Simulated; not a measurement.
Theory: DFT PBE, scalar-relativistic, plane waves, PAW. Settings: cutoff 420 eV, Γ-centred meshes spaced at most about 0.3 Å⁻¹, and about 0.25 Å⁻¹ or finer for metals (2π included), Gaussian smearing. No spin polarisation in the final relaxations.

Energies over the elements count from the elements' standard structures at the same level, with no fitted energy shifts.

A relaxed structure of HfGe2 has 18.15 Å³/atom, −0.47 eV/atom against the elements, no gap on its mesh:

```cif
data_structure
_symmetry_space_group_name_H-M 'P 1'
_symmetry_Int_Tables_number 1
_cell_length_a 7.7309
_cell_length_b 7.7309
_cell_length_c 3.7916
_cell_angle_alpha 90.000
_cell_angle_beta 90.000
_cell_angle_gamma 151.272
_cell_volume 108.92
loop_
_atom_site_label
_atom_site_type_symbol
_atom_site_fract_x
_atom_site_fract_y
_atom_site_fract_z
_atom_site_occupancy
Hf1 Hf 0.89518 0.10482 0.75000 1
Hf2 Hf 0.10482 0.89518 0.25000 1
Ge1 Ge 0.25023 0.74977 0.75000 1
Ge2 Ge 0.74977 0.25023 0.25000 1
Ge3 Ge 0.56112 0.43888 0.75000 1
Ge4 Ge 0.43888 0.56112 0.25000 1
```

Q: Zr takes the place of Hf on the same sites, and the cell is relaxed. What changes?

A: ZrGe2 has a = 3.846 Å, b = 15.146 Å, c = 3.808 Å: 18.49 Å³/atom, −0.61 eV/atom against the elements, no gap on its mesh. The volume per atom changes by +1.8 % and the formation energy by -0.14 eV/atom (from unrounded values). Covalent radii: Hf 1.75 Å, Zr 1.75 Å; electronegativities 1.30 and 1.33. Around Zr lie 8 Ge at 2.79–2.92 Å and 2 Ge at 3.14 Å; Ge on its first site has 4 Ge at 2.71 Å and 4 Zr at 2.91–2.92 Å; Ge on its second site is surrounded by 2 Ge at 2.62 Å, 4 Zr at 2.79 Å and 2 Zr at 3.14 Å.

```
Zr Ge
1.0
     1.92313   -7.57295    0.00000
     1.92313    7.57295    0.00000
     0.00000    0.00000    3.80785
Zr Ge
2 4
Cartesian
  1.9231 -5.9863 0.9520
  1.9231 5.9863 2.8559
  1.9231 3.7832 0.9520
  1.9231 -3.7832 2.8559
  1.9231 -0.9016 0.9520
  1.9231 0.9016 2.8559
```

The two cells were relaxed from separate starts that ended on the same group and sites; both derive from database cells. Spin–orbit coupling, which can matter for Hf, is left out.

Timing: of two of the runs behind this (PBE cell relaxation; inputs of 6 atoms), the shorter took 11 min of wall time and the longer 22 min, on one thread of Intel Xeon at 2.5 GHz (Skylake/Cascade Lake). Launch command: `dft run input.yaml --threads 1 --pin off --max-ram 2560MiB --backend cpu --events-out ev --progress --plain --runs-dir out`. The hosts were shared, and the program was a development build.
